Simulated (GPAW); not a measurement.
**TiTeSe in GPAW: convergence with smearing width (eV)**

The system is TiTeSe.

```
Te Se Ti
1.0
     3.68513    0.00000    0.00000
    -1.84256    3.19141    0.00000
     0.00000    0.00000    6.63475
Te Se Ti
1 1 1
Cartesian
  1.8426 1.0638 1.6698
  0.0000 2.1276 5.1062
  0.0000 0.0000 6.4935
```

The cell comes from a database or a generator and needn't be the stable form of this composition.

- Program: GPAW 26.7.0
- Task: convergence study
- Functional: LDA
- Potentials or basis: the program's PAW data sets (release 1.2.1) made for this functional
- Cutoff: 600 eV
- Basis: pw
- k mesh: 6 × 6 × 3
- Occupations: gaussian, width 0.5 eV
- Spin: no spin polarisation

These are the settings of the first run; the series varies smearing width (eV), with any setting tied to it.

Hardware: 1 thread of Arm Neoverse V1, on a shared host.

```csv
smearing width (eV),"energy less the tightest run, at zero smearing (meV/atom)",pressure (GPa),largest force (eV/Å),SCF cycles,CPU time (s),peak memory (GiB)
0.5,2.06,-4.69,0.226,11,22,0.18
0.3,-0.19,-4.77,0.269,11,22,0.18
0.2,-0.69,-4.78,0.292,11,23,0.18
0.15,-0.54,-4.79,0.296,11,23,0.18
0.1,-0.21,-4.80,0.294,11,22,0.18
0.05,0.04,-4.81,0.291,11,22,0.18
0.025,0.05,-4.80,0.288,11,22,0.18
0.01,0.00,-4.80,0.287,11,22,0.18
```

Against the tightest run, the energy stays within 1 meV/atom from 0.3 on; the pressure stays within 0.1 GPa from 0.3 on; the largest force stays within 0.005 eV/Å from 0.05 on. Narrower smearing needs a denser k mesh, so at a fixed mesh the narrowest width isn't the most accurate. The tightest run that finished is the yardstick and may itself not be fully converged.

Spin-orbit coupling is left out, which matters for the levels of Te.
